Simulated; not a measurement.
**Strain and the gap of SnS2 (P-3m1)**

SnS2 (started from an entry of an open crystallographic database), relaxed with r2SCAN+rVV10 in a plane-wave code. The symmetry is P-3m1 (No. 164, trigonal); a = 3.661 Å, c = 5.962 Å in the conventional setting, 23.06 Å³ an atom. Sn has 6 S at 2.57 Å; S has 3 Sn at 2.57 Å.

The axes x, y and z are those of this cell:
```xyz
3
Lattice="3.6608 0.0000 0.0000 -1.8304 3.1703 0.0000 0.0000 0.0000 5.9618" Properties=species:S:1:pos:R:3 pbc="T T T"
Sn    0.0000    0.0000    0.0000
S     0.0000    2.1135    1.4642
S     1.8304    1.0568    4.4976
```

Unstrained: With PBE the valence top lies at Γ–K (0.23 of the way from Γ) and the conduction bottom at k = (0, 0.464, 0.323), 1.432 eV higher; the smallest vertical gap, at k = (0, -1/2, 1/4), is 1.917 eV. r2SCAN gives an indirect gap of 1.750 eV, from Γ–K (0.23 of the way from Γ) to k = (0, 0.464, 0.323); the least direct gap is 2.249 eV at k = (0, -1/2, 1/4). HSE06 gives an indirect gap of 2.315 eV, from Γ–K (0.23 of the way from Γ) to k = (0, 0.464, 0.323); the least direct gap is 2.766 eV at k = (0, -1/2, 1/4). Meshes: PBE 12×12×4, r2SCAN 12×12×4, HSE06 6×6×4. Strains are changes of length per length, and xy shears are angles. After each strain the atoms were relaxed again with r2SCAN+rVV10 within the symmetry that the strain leaves, so tilts or polar shifts that break it weren't tested; points keep the names that they have in the unstrained zone. The values are computed, spin-unpolarised, and not measurements.

Changes of the least gap in eV (an overlap counts as a negative gap):

| strain | volume change (%) | space group | PBE | r2SCAN | HSE06 |
| --- | --- | --- | --- | --- | --- |
| epitaxial +4.88 % in the xy plane, free normal strain -4.50 % | +5.0 | P-3m1 | -0.736 | -0.695 | -0.772 |
| isotropic -3.4 % on every length | -9.9 | P-3m1 | -0.056 | -0.029 | -0.111 |
| uniaxial +1.55 % along x | +1.5 | C2/m | -0.123 | -0.134 | -0.129 |
| xy shear, engineering strain (angle) +2.35 % | 0.0 | P-1 | -0.112 | -0.118 | -0.125 |

Epitaxial +4.88 % in the xy plane, free normal strain -4.50 %. HSE06: the gap goes from 2.315 to 1.543 eV (-0.772 eV); it turns from indirect (Γ–K (0.23) → (0, 0.464, 0.323)) to direct (Γ). Stress change with PBE, compression positive: xx -6.20, yy -6.20, zz -0.58 GPa.

Isotropic -3.4 % on every length. HSE06: the gap goes from 2.315 to 2.204 eV (-0.111 eV); the edges go from Γ–K (0.23) → (0, 0.464, 0.323) to (0, 0.143, -0.151) → (0, 0.453, 0.339). Stress change with PBE, compression positive: xx +7.64, yy +7.64, zz +3.22 GPa.

Uniaxial +1.55 % along x, other directions held. HSE06: the gap goes from 2.315 to 2.186 eV (-0.129 eV); the edges go from Γ–K (0.23) → (0, 0.464, 0.323) to Γ–K (0.20) → (0, 0.464, 0.305). Stress change with PBE, compression positive: xx -1.91, yy -0.57, zz -0.28, yz +0.05 GPa.

Xy shear, engineering strain (angle) +2.35 %. HSE06: the gap goes from 2.315 to 2.190 eV (-0.125 eV); the edges go from Γ–K (0.23) → (0, 0.464, 0.323) to (0.083, 0.083, 0.005) → (0.464, -0.464, 0.310). Stress change with PBE, compression positive: xx 0.00, yy +0.06, zz -0.02, xy -1.10, xz +0.08 GPa.

Spin-orbit coupling is left out, which matters wherever the heavy atoms make up the band edges.

Where an edge lies off the special points, it is a point of the mesh or the k point where a search put PBE's edge or least direct gap, reused for the other functionals, whose own edges may lie a little apart.

Coordinates of k points refer to the reciprocal vectors of the primitive cell of the runs.

The meshes of the hybrids are coarse, so their gaps aren't converged to the digits shown.

Wall times with 3 atoms in the input: PBE single point (5 runs), 1.6 to 5.5 s each; r2SCAN single point (5 runs), 3.5 to 13 s each; HSE06 single point (5 runs), 43 to 78 s each. They ran on 4 threads of Arm Neoverse V1. Launch command: `dft run input.yaml --threads 4 --pin off --max-ram 5529MiB --backend cpu --events-out ev --progress --plain --runs-dir out`. This isn't a like-for-like benchmark. The hosts were shared with other jobs. The program was a development build.
